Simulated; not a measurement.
# AlIr (Pm-3m): equation of state

Aim: energy against volume of AlIr in PBE, for its equilibrium volume and stiffness.

Program: an electronic-structure code. These are calculated values, not measurements. Logs are shortened: lines on timing, memory, paths and dates and some standing lists are left out, and cuts for length are marked.

## 1. The structure

It takes space group Pm-3m (No. 221, cubic). The conventional cell has a = 2.995 Å, b = 2.995 Å, c = 2.995 Å, α = 90.00°, β = 90.00°, γ = 90.00°. Around Ir (site symmetry m-3m) lie 8 Al at 2.59 Å. Al (site symmetry m-3m) has 8 Ir at 2.59 Å as nearest neighbours.

The cell comes from a database or a generator and needn't be the stable form of this composition.

## 2. Equation of state, PBE

Potentials or basis: all-electron LAPW, scalar-relativistic.

No new run: the results of the series are fitted here.

Results:

```
Equilibrium volume                      : 13.70 Å³/atom
Bulk modulus                            : 228 GPa
Pressure derivative of the bulk modulus : 4.6
```

Energy against volume, from the lowest point:
```tsv
volume (Å³/atom)	energy (meV/atom)
12.621	70.87
12.890	38.51
13.158	16.62
13.427	4.11
13.695	0.00
13.964	3.42
14.232	13.58
```

Spin-orbit coupling is left out, which matters for the levels of Ir.

A run of the PBE equation of state behind this (2 atoms in its input) took 43 s on one thread of Intel Xeon 6975P-C (Granite Rapids). The host was shared, so the time is rough. The program was a development build.
